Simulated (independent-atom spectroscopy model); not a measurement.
# LaCrO₃: electron backscattering and penetration

Material: LaCrO₃, density 6.688 g/cm³ (from a cell in the Crystallography Open Database). Simulated by single-scattering Monte Carlo in a thick homogeneous target (6000 tracks per energy, so values carry statistical noise): Dirac partial-wave elastic cross sections of free atoms and continuous slowing down by the Joy-Luo formula, without straggling or secondary electrons. Tracks are followed down to 3 % of the beam energy or 100 eV, whichever is larger.

Beam tilt 0° from the normal.

```
beam (keV)  backscatter coefficient  mean exit energy / beam energy  depth holding 99 % of tracks (nm)  median deposition depth (nm)  radius holding 90 % of exits (nm)
         5                     0.31                            0.70                                150                            48                                 77
        15                     0.33                            0.70                                850                           270                                480
        30                     0.33                            0.70                               2700                           850                               1500
```

Run: 2.0 s of CPU time on 1 thread of Intel(R) Xeon(R) Processor @ 2.60GHz (shared host), peak memory 0.87 GiB.
